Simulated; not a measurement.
Input and command of a calculation (plane waves; scalar-relativistic PAW potentials unless the input names others):

```yaml
crystal:
  lattice:
    - [0.0, 5.2874563045, 5.2874563045]
    - [5.2874563045, 0.0, 5.2874563045]
    - [5.2874563045, 5.2874563045, 0.0]
  atoms:
    - { symbol: K, position: [0.25, 0.25, 0.25] }
    - { symbol: K, position: [0.75, 0.75, 0.75] }
    - { symbol: Pt, position: [0.0, 0.0, 0.0] }
    - { symbol: Br, position: [0.7634718838, 0.2365281162, 0.2365281162] }
    - { symbol: Br, position: [0.2365281162, 0.7634718838, 0.2365281162] }
    - { symbol: Br, position: [0.2365281162, 0.7634718838, 0.7634718838] }
    - { symbol: Br, position: [0.7634718838, 0.2365281162, 0.7634718838] }
    - { symbol: Br, position: [0.2365281162, 0.2365281162, 0.7634718838] }
    - { symbol: Br, position: [0.7634718838, 0.7634718838, 0.2365281162] }
basis:
  ecutwfc: 420
kpoints:
  mp_grid: { grid: [6, 6, 6] }
hamiltonian:
  xc: pbe
scf:
  occupations: { method: gaussian, width: 0.02 }
  max_iter: 75
output:
  forces: true
  eigenvalues: true
  stress: true
total_charge: 0.5
```

```bash
dft run input.yaml --threads 1 --pin off --max-ram 2560MiB --backend cpu --events-out ev --progress --plain --runs-dir out
```

Abridged log:
```
Basis set: ecut = 420 eV, 5817 PW (Γ), exchange–correlation on 100×100×100 points (8 copies of the dense FFT grid, shifted against one another)
Bands: 48, of which v1, the nominal top of the filled ones, is band 39 counted from 1 (38 counted from 0)
Symmetry: 48 space group operations
k-points: 16 of 216
SCF iter   1: F=—  HF=-32308.373461 eV  |F-HF|=—  |Δ(HF+E_count)|=         —  Δρ=1.76e-2  dr2=2.13e0  ethr=1.77e-3  ⟨swp⟩=11.0  Hψ=3875  notcnv=0
SCF iter   2: F=—  HF=-32313.672091 eV  |F-HF|=—  |Δ(HF+E_count)|=    5.30e0  Δρ=7.17e-2  dr2=3.59e1  ethr=1.77e-3  ⟨swp⟩=4.3  Hψ=1810  notcnv=0  defer=68  recentre
SCF iter   3: F=—  HF=-32307.990472 eV  |F-HF|=—  |Δ(HF+E_count)|=    5.68e0  Δρ=3.47e-3  dr2=1.10e-1  ethr=1.77e-3  ⟨swp⟩=4.1  Hψ=1907  notcnv=0  defer=68
SCF iter   4: F=—  HF=-32307.968954 eV  |F-HF|=—  |Δ(HF+E_count)|=   2.15e-2  Δρ=7.45e-4  dr2=7.45e-4  ethr=1.42e-4  ⟨swp⟩=2.2  Hψ=1131  notcnv=0  defer=68
SCF iter   5: F=—  HF=-32307.969117 eV  |F-HF|=—  |Δ(HF+E_count)|=   1.63e-4  Δρ=2.48e-4  dr2=2.86e-4  ethr=9.62e-7  ⟨swp⟩=2.8  Hψ=1261  notcnv=0  defer=68
SCF iter   6: F=—  HF=-32307.969088 eV  |F-HF|=—  |Δ(HF+E_count)|=   2.86e-5  Δρ=6.85e-5  dr2=3.00e-5  ethr=3.69e-7  ⟨swp⟩=2.0  Hψ=977  notcnv=0  defer=68
SCF iter   7: F=—  HF=-32307.968977 eV  |F-HF|=—  |Δ(HF+E_count)|=   1.11e-4  Δρ=1.93e-5  dr2=7.43e-7  ethr=3.87e-8  ⟨swp⟩=2.0  Hψ=1048  notcnv=0  defer=68
SCF iter   8: F=-32307.968977 eV  HF=-32307.968977 eV  |F-HF|=3.56e-8  |Δ(HF+E_count)|=   5.70e-7  Δρ=3.86e-6  dr2=7.72e-8  ethr=1.29e-10  ⟨swp⟩=15.1  Hψ=4424  notcnv=0
SCF 1 converged in 8 iterations: F = -32307.968977 eV  dr2 = 7.72e-8
SCF converged after 8 iterations
Free energy (F): -32307.968977 eV
Harris-Foulkes:  -32307.968977 eV  (|F-HF|=3.56e-8)
Internal energy: -32307.965977 eV  (E = F + TS)
E sigma→0 (E₀):  -32307.967477 eV
Entropy (-TS):   -0.003000 eV (-0.333 meV/atom)
Fermi energy:    2.467478 eV
--- Forces (eV/Å), atoms counted from 1 ---
  atom   1  K      0.00000000     0.00000000     0.00000000
  atom   2  K      0.00000000     0.00000000     0.00000000
  atom   3  Pt     0.00000000     0.00000000     0.00000000
  atom   4  Br    -0.05320721     0.00000000     0.00000000
  atom   5  Br     0.00000000    -0.05320721     0.00000000
  atom   6  Br     0.05320721     0.00000000     0.00000000
  atom   7  Br     0.00000000     0.05320721     0.00000000
  atom   8  Br     0.00000000     0.00000000    -0.05320721
  atom   9  Br     0.00000000     0.00000000     0.05320721
--- Stress (GPa, compression-positive) ---
        0.009484       0.000000       0.000000
        0.000000       0.009484       0.000000
        0.000000       0.000000       0.009484
  P = ⅓ Tr σ = 0.0095 GPa (0.095 kbar)
```

Task: What should be changed?

Result: The fault is a net charge on a solid that should be neutral, 0.5 electrons a cell too few, offset by a uniform background, so that energy and pressure hang on that convention (total_charge: not typed → 0.5, the first being the value of the sound run). Setting it back cures it. The run converged all the same, with a total energy on another zero, pressure 0.01 GPa (with the neutralising background of the charged cell), largest force 0.053 eV/Å, no gap on the mesh, so convergence alone doesn't show that an input is right. A reference run on usual settings, whose relaxation ended at this geometry, converged, and the end of its own relaxation has pressure -0.01 GPa, largest force 0.001 eV/Å, gap on the mesh 1.16 eV.

It took 34 s on 1 thread of Arm Neoverse V1, on a shared host, peak memory 0.54 GiB.